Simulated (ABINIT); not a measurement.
ScF3: relaxation of cell and atoms with LDA

The system is ScF3.

```
CELL_PARAMETERS angstrom
4.01245 0.00000 0.00000
0.00000 4.01245 0.00000
0.00000 0.00000 4.01245
ATOMIC_POSITIONS crystal
Sc 0.00000 0.00000 0.00000
F 0.00000 0.00000 0.50000
F 0.00000 0.50000 0.00000
F 0.50000 0.00000 0.00000
```

```json
{"Program": "ABINIT 10.8.3 (patched build)", "Task": "relaxation of cell and atoms", "Functional": "LDA", "Potentials or basis": "PseudoDojo NC SR LDA v0.4.1 standard", "Cutoff": "1143 eV", "k mesh": "5 × 5 × 5", "Occupations": "fermi-dirac, width 0.05 eV", "Spin": "no spin polarisation", "Cell freedom (optcell)": "2", "Optimiser (ionmov)": "2", "Cutoff smearing ecutsm (Ha)": "0.5", "Force stop (Ha/bohr)": "2e-05"}
```

```json
{"Relaxed volume": "15.65 Å³/atom", "Relaxed cell": "a = 3.970 Å, b = 3.970 Å, c = 3.970 Å, α = 90.00°, β = 90.00°, γ = 90.00°", "Space group after relaxing (to 0.05 Å)": "Pm-3m (No. 221)", "Energy gained by relaxing": "5.1 meV/atom", "Ionic steps": "4", "Pressure after relaxing": "0.0 GPa", "Band gap on the k mesh": "6.46 eV, indirect (least direct gap 6.95 eV)"}
```

The path:
```csv
step,energy change (eV),largest force (eV/Å),pressure (GPa),volume (Å³)
1,0.0000,0.0000,-3.15,64.60
2,-0.0105,0.0000,-2.24,63.98
3,-0.0204,0.0000,0.11,62.52
4,-0.0204,0.0000,0.00,62.59
```

Final structure:
```
CELL_PARAMETERS angstrom
3.97038 0.00000 0.00000
0.00000 3.97038 0.00000
0.00000 0.00000 3.97038
ATOMIC_POSITIONS crystal
Sc 0.00000 0.00000 0.00000
F 0.00000 0.00000 0.50000
F 0.00000 0.50000 0.00000
F 0.50000 0.00000 0.00000
```

It took 58 s on 4 MPI ranks on Intel(R) Xeon(R) 6975P-C (Granite Rapids) (shared host), peak memory 0.36 GiB a rank.

Caveat: an odd mesh through Γ misses points on the zone boundary, where band edges often lie. LDA usually gives volumes a few per cent too small.
